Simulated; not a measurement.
A plane-wave DFT run (scalar-relativistic PAW potentials unless the input names others): input and command.

```yaml
crystal:
  lattice:
    - [1.43321341, 0.0, 0.0]
    - [0.0, 1.43321341, 0.0]
    - [0.7166067, 0.7166067, 1.01343492]
  atoms:
    - { symbol: Ir, position: [0.0, 0.0, 0.0] }
basis:
  ecutwfc: 420
kpoints:
  mp_grid: { grid: [13, 13, 18] }
hamiltonian:
  xc: pbesol
scf:
  occupations: { method: gaussian, width: 0.1 }
  max_iter: 75
output:
  forces: true
  eigenvalues: true
  stress: true
```

```bash
dft run input.yaml --threads 1 --pin off --max-ram 2560MiB --backend cpu --events-out ev --progress --plain --runs-dir out
```

Abridged log:
```
Warning: crystal.symmetry: narrowed to the stabiliser of the k-point mesh — unitary ops 48 → 4; excluded 44 operations that carry a point of the 13×13×18 mesh (shift [0, 0, 0]) off the mesh (the run samples exactly the mesh kpoints.mp_grid names, as under crystal.symmetry.detect: false, and its converged state has the mesh's symmetry, not the crystal's; ε∞, the Born charges and the force constants of a linear response (`dielectric:` by the response, `phonons.method: dfpt`) are averaged over those of the crystal's operations that the state keeps within a tolerance, where `mesh_tensors`, `unaver ...
Basis set: ecut = 420 eV, 51 PW (Γ), exchange–correlation on 20×20×20 points (8 copies of the dense FFT grid, shifted against one another)
Bands: 13, of which v1, the nominal top of the filled ones, is band 9 counted from 1 (8 counted from 0)
Symmetry: 4 space group operations
k-points: 826 of 3042
SCF iter   1: F=—  HF=-11524.132177 eV  |F-HF|=—  |Δ(HF+E_count)|=         —  Δρ=5.43e0  dr2=1.37e2  ethr=1.77e-3  ⟨swp⟩=1.0  Hψ=33638  notcnv=0
SCF iter   2: F=—  HF=-11466.502490 eV  |F-HF|=—  |Δ(HF+E_count)|=    5.76e1  Δρ=2.36e0  dr2=2.28e1  ethr=1.77e-3  ⟨swp⟩=3.7  Hψ=35259  notcnv=0  defer=512
SCF iter   3: F=—  HF=-11454.830910 eV  |F-HF|=—  |Δ(HF+E_count)|=    1.17e1  Δρ=1.28e-1  dr2=7.24e-2  ethr=1.77e-3  ⟨swp⟩=3.7  Hψ=29445  notcnv=0  defer=528
SCF iter   4: F=—  HF=-11454.799917 eV  |F-HF|=—  |Δ(HF+E_count)|=   3.10e-2  Δρ=1.75e-2  dr2=1.61e-3  ethr=4.26e-4  ⟨swp⟩=2.5  Hψ=23536  notcnv=0  defer=533
SCF iter   5: F=—  HF=-11454.799023 eV  |F-HF|=—  |Δ(HF+E_count)|=   8.94e-4  Δρ=2.39e-3  dr2=1.94e-5  ethr=9.50e-6  ⟨swp⟩=2.3  Hψ=17852  notcnv=0  defer=531
SCF iter   6: F=—  HF=-11454.799007 eV  |F-HF|=—  |Δ(HF+E_count)|=   1.65e-5  Δρ=7.15e-5  dr2=9.44e-9  ethr=5.88e-10  ⟨swp⟩=5.3  Hψ=59521  notcnv=0
SCF iter   7: F=-11454.799007 eV  HF=-11454.799007 eV  |F-HF|=1.84e-10  |Δ(HF+E_count)|=   8.36e-9  Δρ=7.29e-6  dr2=2.92e-10  ethr=5.55e-11  ⟨swp⟩=1.6  Hψ=32797  notcnv=0
Error: refused after 7 iterations: one_centre_occupation = 5.18e0 (threshold 2.00e0); read on the Ir atom at site 0 (counted from 0), in its partial waves of l = 1. The loop had accepted its state. The figure is how many electrons the atom's PAW partial-wave expansion lays in one spin orbital inside its sphere. Of a state that the partial waves describe, at an atom whose sphere does not reach far into another's, it is at most what a level can hold: about one, and more with the corrected tetrahedra; the threshold leaves room over one. Most likely the run has filled a ghost state, a level that t ...
```

The run was meant for a cell not far from equilibrium. Find the fault.

The fault is a lattice far too small (lattice vectors times 0.529). Setting it back cures it. The SCF loop closed, but the program refused the state that it reached. A reference run of the cell with lattice vectors 2.7084 0.0000 0.0000; 0.0000 2.7084 0.0000; 1.3542 1.3542 1.9151 Å and the atoms in their places converged with pressure 0.06 GPa, largest force 0.000 eV/Å, no gap on the mesh.

Time: 5.3 s on 1 thread of Arm Neoverse V1, on a shared host, peak memory 0.27 GiB.